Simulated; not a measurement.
# AgBr: band edges up the ladder

Aim: the gap, band edges and levels at named points of AgBr.

Program: an electronic-structure code. Level of theory: DFT PBEsol, scalar-relativistic, plane waves, PAW. These are calculated values, not measurements.

That is the level of the relaxation; later steps name their own.

### Step 1. The starting structure

Symmetry: Fm-3m, No. 225, cubic system. The conventional cell has a = 5.740 Å, b = 5.740 Å, c = 5.740 Å, α = 90.00°, β = 90.00°, γ = 90.00°. Around Ag (site symmetry m-3m) lie 6 Br at 2.87 Å. Br (site symmetry m-3m) has 6 Ag at 2.87 Å as nearest neighbours.

Coordinates:

```
CELL_PARAMETERS angstrom
0.00000 2.87015 2.87015
2.87015 0.00000 2.87015
2.87015 2.87015 0.00000
ATOMIC_POSITIONS crystal
Ag 0.00000 0.00000 0.00000
Br 0.50000 0.50000 0.50000
```

(A quick probe on a coarse mesh, which set the mesh and smearing, is not shown.)

### Step 3. The relaxation

Contents of input.yaml:

```yaml
crystal:
  lattice:
    - [0.0, 2.87015, 2.87015]
    - [2.87015, 0.0, 2.87015]
    - [2.87015, 2.87015, 0.0]
  atoms:
    - { symbol: Ag, position: [0.0, 0.0, 0.0] }
    - { symbol: Br, position: [0.5, 0.5, 0.5] }
basis:
  ecutwfc: 420
kpoints:
  mp_grid: { grid: [10, 10, 10] }
hamiltonian:
  xc: pbesol
scf:
  occupations: { method: gaussian, width: 0.02 }
output:
  forces: true
  stress: true
  eigenvalues: true
  write_density: true
  write_potential: true
  elf: true
  volumetric_format: npy
relax:
  adjacent_minimum: "off"
  f_tol: 0.005
  max_steps: 80
  cell: { stress_tol: 0.05 }
```

On the command line:

```sh
dft run input.yaml --threads 2 --pin off --max-ram 5120MiB --backend cpu --events-out ev --progress --plain --runs-dir out
```

The session goes on with these runs: band edges over the whole zone; levels with PBEsol on the hybrid's mesh; levels with HSE06.

Q: Predict the outcome of this session. Wanted: relaxed cell; volume; formation energy; gap, HSE06.

The runs gave:

| quantity | value |
| --- | --- |
| relaxed cell (conventional) | a = 5.675 Å, b = 5.675 Å, c = 5.675 Å, α = 90.00°, β = 90.00°, γ = 90.00° |
| space group (0.01 Å) | Fm-3m (No. 225) |
| volume | 22.85 Å³/atom |
| formation energy (elements from runs with the same settings, not shown) | -0.26 eV/atom |
| gap, HSE06 | 2.02 eV, indirect |

In words: Relaxation lowered the volume by 3.4 %. Against the measured lattice constant a of AgBr, 5.7745 Å (299.15 K; a printed reference work, data compilation), the calculated 5.675 Å is off by -1.7 %. That is the cell relaxed with PBEsol, without thermal expansion or zero-point motion. At HSE06 the gap is 2.02 eV, from L to Γ.

**Sources of the measured values.**

The firmest quantities here are the spin-orbit separations in X-ray photoemission from powders, since a rigid shift of the energy scale leaves them unchanged. The Br 3d separation is about 1.1 eV in a hydrothermal powder with metallic silver at its surface [4] and about 1.2 eV in solvothermal microcrystals made from LiBr with PVP [3]. The latter also give an Ag 3d separation of 6.0 eV [3].

The absolute Br 3d₅/₂ and 3d₃/₂ binding energies differ more: 67.9 and 69.0 eV for the hydrothermal powder [4], against 66.8 and 68.0 eV for the microcrystals, referred to C 1s at 284.6 eV [3]. Charge referencing may account for much of the offset. On the same scale, the microcrystals give Ag 3d₅/₂ at 367.5 eV and 3d₃/₂ at 373.5 eV, assigned to Ag⁺ in AgBr or Ag₂O [3]. The spin-orbit labels printed in [3] are interchanged and are corrected here.

For the optical gap, an absorption edge near 470 nm in precipitated particles converts to 2.64 eV [2], close to the usual indirect gap of about 2.6 eV. Lattice vibrations lower this gap relative to a static-lattice calculation.

Two gap values are more doubtful. Diffuse reflectance of microcrystals made from KBr gives about 2.40 eV [3], which is low for AgBr. A Tauc plot of (Ahν)² for a precipitated powder gives 2.60 eV [1], but that form presumes direct transitions, which in AgBr begin far higher.

Sources

[1] "Hydrothermal and Co-Precipitation Combined with Photo-Reduced Preparation of Ag/AgBr/MgBi2O6 Composites for Visible Light Degradation Toward Organics" (2024, doi:10.3390/nano14231865)
[2] "Magnetically Separable Fe3O4/AgBr Hybrid Materials: Highly Efficient Photocatalytic Activity and Good Stability" (2015, doi:10.1186/s11671-015-0952-x)
[3] "Shape tailoring of AgBr microstructures: effect of the cations of different bromide sources and applied surfactants" (2021, doi:10.1039/d0ra09144h)
[4] "Photocatalytic degradation of 2,4-dichlorophenol using nanomaterials silver halide catalysts" (2024, doi:10.1007/s11356-024-31921-1)

A printed reference work, data compilation reports, for a bulk crystal of AgBr at 299.15 K: lattice constant a 5.7745 Å.

Of two of the runs behind this (inputs of 2 atoms), the shorter needed 0.35 s of wall time and the longer 17 s, on 2 threads of AMD EPYC 9R45 (Zen 5). The hosts were shared, and the program was a development build.
